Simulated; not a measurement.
The system is TaC.

```
Ta C
1.0
     0.00000    2.22300    2.22300
     2.22300    0.00000    2.22300
     2.22300    2.22300    0.00000
Ta C
1 1
Direct
  0.00000 0.00000 0.00000
  0.50000 0.50000 0.50000
```

Program: an electronic-structure code. Alike in all runs: potentials or basis all-electron LAPW, scalar-relativistic; no spin polarisation; cell as given; k mesh 10 × 10 × 10; cutoff (eV) 330; basis error allowed 0.001 eV/atom.

Question: Order these runs on this cell by their pressure, lowest first.
A. level PBEsol; smearing fermi-dirac 0.05 eV
B. level PBE+D4; smearing fermi-dirac 0.1 eV
C. level PBE; smearing gaussian 0.021 eV

Answer: A (-1.7 GPa), B (2.3 GPa), C (6.5 GPa).

Caveats: pairwise dispersion overbinds metals, which lowers pressure and volume (some runs).

Run times: 3 timed runs behind this (inputs of 2 atoms) took 8.4 to 11 s of wall time each, on one thread of Intel Xeon Platinum 8488C (Sapphire Rapids). The hosts were shared, so the times are rough. The program was a development build.
